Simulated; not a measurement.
CuNiAu:

```
Au Cu Ni
1.0
     2.74582    0.00000    0.00000
    -1.37291    2.37795    0.00000
     0.00000    0.00000    6.34098
Au Cu Ni
1 1 1
Direct
  0.33333 0.66667 0.99786
  0.00000 0.00000 0.35092
  0.66667 0.33333 0.65122
```

The cell comes from a database or a generator and needn't be the stable form of this composition.

Program: an electronic-structure code. Alike in all runs: task single point; level PBEsol; potentials or basis built-in PAW; cell as given; cutoff (eV) 420; smearing fermi-dirac 0.05 eV.

Problem. Order these runs on this cell by their pressure, lowest first.
A. spin collinear, ferromagnetic start; fixed moment (μB) 3.2; k mesh 9 × 9 × 4
B. spin collinear, ferromagnetic start; fixed moment (μB) 1.2; k mesh 9 × 9 × 4
C. spin collinear, ferromagnetic start; fixed moment (μB) 2.4; k mesh 9 × 9 × 4
D. spin collinear, ferrimagnetic start; k mesh 11 × 11 × 4
E. spin collinear, ferromagnetic start; fixed moment (μB) 2.0; k mesh 9 × 9 × 4

Solution. D (-7.2 GPa), B (-5.5 GPa), E (-3.2 GPa), C (-1.7 GPa), A (1.7 GPa).

Caveats: the PAW data sets come from PBE, with cores solved anew for the run's functional, which leaves a small shift of forces and pressure; the total moment is fixed, so each spin has its own Fermi level (some runs); the thresholds are loose for stress (some runs); the starting moments weren't kept (some runs).

Timing: 5 timed runs behind this (PBEsol single point; inputs of 3 atoms) took 20 s to 2.3 min of wall time each (median 24 s), on 2 threads of Intel Xeon at 2.5 GHz (Skylake/Cascade Lake). Launch command: `dft run input.yaml --threads 2 --pin off --max-ram 5632MiB --backend cpu --events-out ev --progress --plain --runs-dir out`. The hosts were shared, so the times are rough. The program was a development build.
